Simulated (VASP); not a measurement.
Write the native input for VASP 6.6.1 that does the following.

| Property | Result |
| --- | --- |
| Task | relaxation of cell and atoms |
| Functional | BLYP |
| Dispersion | D3(BJ) |
| Potentials or basis | VASP PAW PBE potentials, release 64 (Zr_sv, As, Ru_pv) |
| Cutoff | 600 eV |
| k mesh | 5 × 5 × 7 |
| Occupations | fermi-dirac, width 0.1 eV |
| Spin | no spin polarisation |
| Dipole correction | no |
| Further INCAR settings | ALGO = Fast; EDIFF = 1e-06; IBRION = 2; EDIFFG = -0.01; NSW = 80; ISIF = 3 |

The structure of ZrAsRu lies in POSCAR:

```
ZrAsRu
1.0
    6.6013858100      0.0000000000      0.0000000000
   -3.3006929000      5.7169678100      0.0000000000
    0.0000000000      0.0000000000      3.9189112800
Zr As Ru
3 3 3
Direct
    0.4180596396      0.4180596392      0.5000000000
    0.5819403593      0.0000000000      0.5000000000
   -0.0000000013      0.5819403590      0.5000000000
    0.0000000000      0.0000000000      0.5000000000
    0.6666666703      0.3333333304      0.0000000000
    0.3333333297      0.6666666696      0.0000000000
    0.0000000004      0.2437338999      0.0000000000
    0.2437339002      0.0000000000      0.0000000000
    0.7562660994      0.7562661001      0.0000000000
```

The cell comes from a database or a generator and needn't be the stable form of this composition.

These files were run (other wordings do the same):

INCAR

```
PREC = Accurate
ENCUT = 600
EDIFF = 1E-6
ISMEAR = -1
SIGMA = 0.1
LREAL = F
LASPH = T
NELM = 100
ALGO = Fast
ISIF = 3
LWAVE = F
LCHARG = F
GGA = B5
ALDAX = 1.0
AGGAX = 1.0
AGGAC = 1.0
ALDAC = 0.0
IVDW = 12
VDW_S6 = 1.0
VDW_S8 = 2.6996
VDW_A1 = 0.4298
VDW_A2 = 4.2359
IBRION = 2
NSW = 80
EDIFFG = -0.01
```

KPOINTS

```
Automatic mesh
0
Gamma
  5 5 7
```

Potentials or basis: VASP PAW PBE potentials, release 64 (Zr_sv, As, Ru_pv).

The run is started by

```bash
$ cat potpaw_PBE.64/Zr_sv/POTCAR potpaw_PBE.64/As/POTCAR potpaw_PBE.64/Ru_pv/POTCAR > POTCAR
$ mpirun -np 1 vasp_std > vasp.out
```

It gave:

```
Relaxed volume                         : 16.19 Å³/atom
Relaxed cell                           : a = 6.575 Å, b = 6.575 Å, c = 3.893 Å, α = 90.00°, β = 90.00°, γ = 120.00°
Space group after relaxing (to 0.05 Å) : P-62m (No. 189)
Energy gained by relaxing              : 2.6 meV/atom
Ionic steps                            : 9
Pressure after relaxing                : 0.0 GPa
Largest force after relaxing           : 0.006 eV/Å
Band gap on the k mesh                 : none (metal or under the smearing width)
Dispersion energy per atom             : -1.428 eV
```

Caveat: the PAW data sets were made with another functional, which shifts forces and pressure a little; pairwise dispersion overbinds metals, which lowers pressure and volume.

It took 23 min on 1 thread of Intel(R) Xeon(R) 6975P-C (Granite Rapids), on a shared host, peak memory 0.44 GiB.
